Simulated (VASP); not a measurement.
# Li₂O: molecular dynamics with a thermostat

Li₂O, Fm-3m (no. 225), 12 atoms in the cell. PBE, molecular dynamics; PAW potentials O, Li (PBE set).

Ensemble: Nose-Hoover chain; Target temperature (K): 1600.

## Input

INCAR:
```
  GGA = PE
  PREC = Normal
  ENCUT = 400
  EDIFF = 1E-6
  NELMIN = 4
  NELM = 60
  ALGO = Normal
  LREAL = Auto
  LASPH = T
  ISMEAR = 0
  SIGMA = 0.05
  ISYM = 0
  LWAVE = F
  LCHARG = F
  IBRION = 0
  NSW = 60
  POTIM = 1.0
  TEBEG = 1600
  ISIF = 2
  RANDOM_SEED = 240720 0 0
  MDALGO = 4
  NHC_NCHAINS = 3
  NHC_PERIOD = 30
  KPAR = 2
```

KPOINTS:
```
k-points
0
Monkhorst-Pack
  2 2 2
```

POSCAR:
```
Li2O
1.0
    4.6537087638      0.0000000000      0.0000000000
    0.0000000000      4.6537087638      0.0000000000
    0.0000000000      0.0000000000      4.6537087638
O Li
4 8
Direct
    0.0000000000      0.0000000000      0.0000000000
    0.0000000000      0.5000000000      0.5000000000
    0.5000000000      0.0000000000      0.5000000000
    0.5000000000      0.5000000000      0.0000000000
    0.2500000000      0.7500000000      0.7500000000
    0.2500000000      0.2500000000      0.7500000000
    0.2500000000      0.2500000000      0.2500000000
    0.2500000000      0.7500000000      0.2500000000
    0.7500000000      0.7500000000      0.2500000000
    0.7500000000      0.2500000000      0.2500000000
    0.7500000000      0.2500000000      0.7500000000
    0.7500000000      0.7500000000      0.7500000000
```

Commands:
```
cat potpaw_PBE.64/O/POTCAR potpaw_PBE.64/Li/POTCAR > POTCAR
mpirun -np 2 vasp_std > vasp.out
```

## Result

- Mean temperature (K): 1001
- Standard error of the mean temperature (K): 117.6
- Relative fluctuation of the kinetic energy: 0.284
- Canonical value of that fluctuation: 0.246
- Rise of the mean potential energy above the start (meV/atom): 111.4
- Electronic steps per ionic step after the first: 4.2

Course of the run:

| Time (fs) | Temperature (K) | Potential energy less the first (meV/atom) |
|---|---|---|
| 1 | 1600 | 0.0 |
| 6 | 1320 | 33.4 |
| 10 | 877 | 87.0 |
| 15 | 513 | 132.8 |
| 19 | 548 | 131.9 |
| 24 | 809 | 109.5 |
| 28 | 918 | 107.6 |
| 33 | 865 | 129.1 |
| 37 | 880 | 138.3 |
| 42 | 1049 | 131.0 |
| 46 | 1218 | 120.7 |
| 51 | 1323 | 119.1 |
| 55 | 1249 | 135.4 |
| 60 | 1043 | 167.8 |

REPORT:
```
MDALGO =   4
           NHC_NCHAINS =   3
            NHC_PERIOD =    30
            NHC_NRESPA =    1
                NHC_NS =  1
               SCALING =       0
                 CNEXP =     9.000   14.000
           RANDOM_SEED =            240720                0                0

   original number of atomic DOF:         33
   number of independent constraints:      0
   number of active DOF:                  33

========================================
         MD step No.       1
========================================

  Atomic velocities initialized by STEP_tb

  >Nose-Hoover_chains
                       xs       vs(fs^-1)
   nhc_s>  -0.28804815E-10  -0.11520726E-09
   nhc_s>  -0.13889371E-03  -0.55559414E-03
   nhc_s>  -0.13888889E-03  -0.55547839E-03

  >Energies
                    E_tot             E_pot             E_kin               EPS                ES
   e_b>   -0.55063201E+02   -0.57338190E+02    0.22749894E+01    0.38296832E-04   -0.38300288E-04

  >Temperature
               T_sim     T_inst
   tmprt>   1600.000   1600.000

           RANDOM_SEED =            240720               72                0

[... steps left out ...]

========================================
         MD step No.      60
========================================

  >Nose-Hoover_chains
                       xs       vs(fs^-1)
   nhc_s>  -0.46218207E+00  -0.61427133E-02
   nhc_s>   0.18521554E+01   0.33823847E-01
   nhc_s>   0.49154606E+00   0.81648014E-01

  >Energies
                    E_tot             E_pot             E_kin               EPS                ES
   e_b>   -0.55059063E+02   -0.55324210E+02    0.14830617E+01    0.56185862E+00   -0.17797738E+01

  >Temperature
               T_sim     T_inst
   tmprt>   1600.000   1043.037

           RANDOM_SEED =            240720               72                0
```

OSZICAR:
```
N       E                     dE             d eps       ncg     rms          rms(c)
DAV:   1     0.127649908354E+03    0.12765E+03   -0.12749E+04   184   0.986E+02
DAV:   2    -0.535650856579E+02   -0.18121E+03   -0.16848E+03   274   0.221E+02
DAV:   3    -0.639044699653E+02   -0.10339E+02   -0.10304E+02   219   0.582E+01
DAV:   4    -0.639813068165E+02   -0.76837E-01   -0.76779E-01   240   0.558E+00
DAV:   5    -0.639820269866E+02   -0.72017E-03   -0.72009E-03   240   0.535E-01    0.142E+01
DAV:   6    -0.575468023883E+02    0.64352E+01   -0.32343E+01   212   0.312E+01    0.576E+00
DAV:   7    -0.573694623911E+02    0.17734E+00   -0.68623E-01   184   0.613E+00    0.294E+00
DAV:   8    -0.573397701696E+02    0.29692E-01   -0.18180E-01   212   0.424E+00    0.606E-01
DAV:   9    -0.573371728623E+02    0.25973E-02   -0.37172E-02   233   0.119E+00    0.214E-01
DAV:  10    -0.573381606738E+02   -0.98781E-03   -0.25403E-03   205   0.384E-01    0.429E-02
DAV:  11    -0.573381861059E+02   -0.25432E-04   -0.17769E-04   226   0.769E-02    0.124E-02
DAV:  12    -0.573381898294E+02   -0.37235E-05   -0.24832E-06   180   0.139E-02    0.102E-02
[... left out ...]
     58 T=  1130. E= -.55049771E+02 F= -.55484347E+02 E0= -.55484347E+02  EK= 0.16155E+01 SP= -.18E+01 SK= 0.58E+00
     59 T=  1086. E= -.55049841E+02 F= -.55403828E+02 E0= -.55403828E+02  EK= 0.15536E+01 SP= -.18E+01 SK= 0.57E+00
[... last step whole ...]
       N       E                     dE             d eps       ncg     rms          rms(c)
DAV:   1    -0.553241472865E+02    0.79681E-01   -0.22009E-04   236   0.256E+00    0.105E-02
DAV:   2    -0.553242124715E+02   -0.65185E-04   -0.66507E-04   184   0.205E-01    0.119E-02
DAV:   3    -0.553242108553E+02    0.16163E-05   -0.32229E-06   208   0.142E-02    0.846E-03
DAV:   4    -0.553242099425E+02    0.91278E-06   -0.13365E-06   155   0.936E-03
     60 T=  1043. E= -.55049857E+02 F= -.55324210E+02 E0= -.55324210E+02  EK= 0.14923E+01 SP= -.18E+01 SK= 0.56E+00
```

Limits: 60 fs of 12 atoms are too short for converged averages; the cell is only 4.7 Å across, so each atom moves in step with near copies of itself.

VASP 6.6.1 took 93 s on 2 cores (AMD EPYC 7R13 (Zen 3)), a shared host.
